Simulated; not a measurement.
**Cu$_{3}$Sn: opening a crack plane**

Cu$_{3}$Sn, P6_3/mmc, a = 5.454 Å, c = 4.292 Å. The structure is a Materials Project entry; whether it is the stable form wasn't checked. The program: PBEsol, PAW, 420 eV, Γ-centred 7×9×4 mesh on 16 atoms, Gaussian smearing 0.15 eV; no spin polarisation. One cut on (100) per cell of 16 atoms is opened rigidly by x, between planes of Cu+Sn and Cu+Sn that stand 1.57 Å apart; y is the energy per area (23.410 Å², 1 eV/Å² = 16.02 J/m²).

```
x (Å) y (J/m²)
 0.00     0.000
 0.50     0.479
 1.00         ?
 2.00     1.913
 3.00     2.117
 6.00     2.166
```

Problem. Fit the universal binding curve y = W[1 − (1 + x/l) e^(−x/l)] to the other rows, give the peak stress, and predict the missing value.

Solution. Least squares gives W = 2.18 J/m² and l = 0.557 Å. The stress dy/dx peaks at x = l with W/(e l) = 14.4 GPa, for rigid faces. At x = 1.00: x/l = 1.795, y = 1.168 J/m². The run gave 1.183 J/m², so the fit is 0.015 J/m² too low, within twice the rms miss on the fitted rows (0.011 J/m²).

Cost: 6 runs of about 20 core-minutes in all, on Arm Neoverse V2 (shared hosts).

The separation energy rises steeply and has almost levelled off by 3.00 Å, as expected for metallic cohesion: the bonding across the cut depends on overlapping electron density, which decays roughly exponentially into the gap, while screening confines the disturbance to the layers near each face. The flat tail is partly a property of the semilocal functional, which lacks the slowly decaying dispersion attraction between separated slabs.

The withheld point supports the universal form as an interpolation, but the misses have a pattern. The fit lies above the computed energy at 0.50 Å and below it at 1.00 Å, so the real curve climbs faster between them, and 14.4 GPa is probably a slight underestimate of the rigid peak stress. That stress is an ideal limit for flawless crystal; Cu$_{3}$Sn layers in solder joints break at far lower loads because cracks and voids concentrate stress. With a single plane opened, the results don't show whether (100) is the preferred cleavage plane.
